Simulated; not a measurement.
Input and command of a calculation (plane waves; scalar-relativistic PAW potentials unless the input names others):

```yaml
crystal:
  lattice:
    - [3.7890740654, 0.0, 0.0]
    - [-1.8945370327, 3.2814343974, 0.0]
    - [0.0, 0.0, 6.7306340059]
  atoms:
    - { symbol: Ti, position: [0.0, 0.0, 0.0] }
    - { symbol: Te, position: [0.6666666667, 0.3333333333, 0.2523046913] }
    - { symbol: Te, position: [0.3333333333, 0.6666666667, 0.7476953087] }
basis:
  ecutwfc: 500
kpoints:
  mp_grid: { grid: [12, 12, 8] }
hamiltonian:
  xc: r2scan
scf:
  occupations: { method: gaussian, width: 0.1 }
  max_iter: many
output:
  forces: true
  eigenvalues: true
  stress: true
```

```bash
dft run input.yaml --threads 1 --pin off --max-ram 2560MiB --backend cpu --events-out ev --progress --plain --runs-dir out
```

Problem. What is wrong with this input?

Solution. The program refuses it, because of a value of the wrong type (scf.max_iter: not typed → "many"). Without that key it is accepted.

Abridged log:
```
Error: YAML parse error: error: line 18 column 13: invalid u64
  --> <input>:18:13
   |
16 | scf:
17 |   occupations: { method: gaussian, width: 0.1 }
18 |   max_iter: many
   |             ^ invalid u64
19 | output:
20 |   forces: true
   |
```